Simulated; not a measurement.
## MgS with Sb replacing S — gradients around a point defect

Defect: Sb replacing S, cell charge -1, 54 atoms; a supercell of MgS (rock salt type, Fm-3m) built from a computed structure from the Materials Project (it need not be an observed phase), with the ions relaxed around the defect (PBE).

Space group Fm-3m (No. 225); a = 15.6264 Å.

```csv
site,Wyckoff,site symmetry,x,y,z
Mg1,32f,.3m,0.3341,0.8341,0.8341
Mg2,24e,4m.m,0.5000,0.0000,0.8280
Mg6,48h,m.m2,0.8323,0.1677,0.0000
Mg27,4a,m-3m,0.0000,0.5000,0.5000
Sb,4b,m-3m,0.5000,0.0000,0.0000
S29,48i,m.m2,0.6691,0.1691,0.0000
S32,32f,.3m,0.8332,0.1668,0.1668
S42,24e,4m.m,0.0000,0.5000,0.3347
```

One atom of each set is listed; the run and its k-mesh use a cell of 54 atoms with edges of 11.05, 11.05, 11.05 Å.

Level of theory: DFT, PBE, plane waves and PAW, scalar-relativistic, 420 eV cutoff, Γ-centred 2×2×2 k-points, Fermi–Dirac smearing 0.01 eV, cell charge -1.

V_zz is the principal component of the electric field gradient with the largest magnitude, η = (V_xx − V_yy)/V_zz and C_Q = eQV_zz/h.

Moments used: Q(121Sb) = -543.0 mb; Q(25Mg) = 199.4 mb; Q(33S) = -69.40 mb.

Question: What gradients do the nuclei at and around the defect feel?

Answer: The run is not spin-polarised.

```tsv
site	atoms alike	distance (Å)	to the next image (Å)	V_zz (10²¹ V/m²)	η	C_Q (MHz)
Sb	1	0.00	11.05	0.00	–	0
Mg2	6	2.69	9.34	-1.47	0.00	-7.07
S29	12	3.74	7.31	-2.19	0.15	3.68
Mg1	8	4.49	7.82	0.038	0.00	0.181
S42	6	5.23	8.23	0.090	0.00	-0.151
Mg6	12	5.82	5.82	0.18	0.93	0.863
S32	8	6.38	6.38	0.20	0.00	-0.331
Mg27	1	7.81	7.81	0.00	–	0
```

In the pure host every site is cubic and has no gradient, so all of these come from the defect and its images; values under about 0.05 can also be noise of the relaxation.

The impurity has 6 Mg at 2.69 Å.

The defect repeats with the cell of 54 atoms, so it feels its images. Mg6, S32 and Mg27 lie about as near to a second image as to the first, so V_zz and η there (zeros too) aren't those beside a lone defect. The relaxation keeps the site symmetry m-3m of the start, so the impurity can't leave its site; a start off the site could end lower. A uniform background compensates the cell's charge. Without spin–orbit coupling (the program notes it for Sb) the gradients can shift by some per cent, and by up to a factor of two, as the program warns. Where η is near 1 the sign of V_zz means little.

The relaxation (4 steps) took 3.2 min of wall time (3.2 min of CPU time) and 2 GiB at its peak, on 1 thread of Arm Neoverse V2 (aarch64; 8 cores open to the job, memory cap 3.0 GiB, no GPU), a shared host with a load of 0.6 a core.
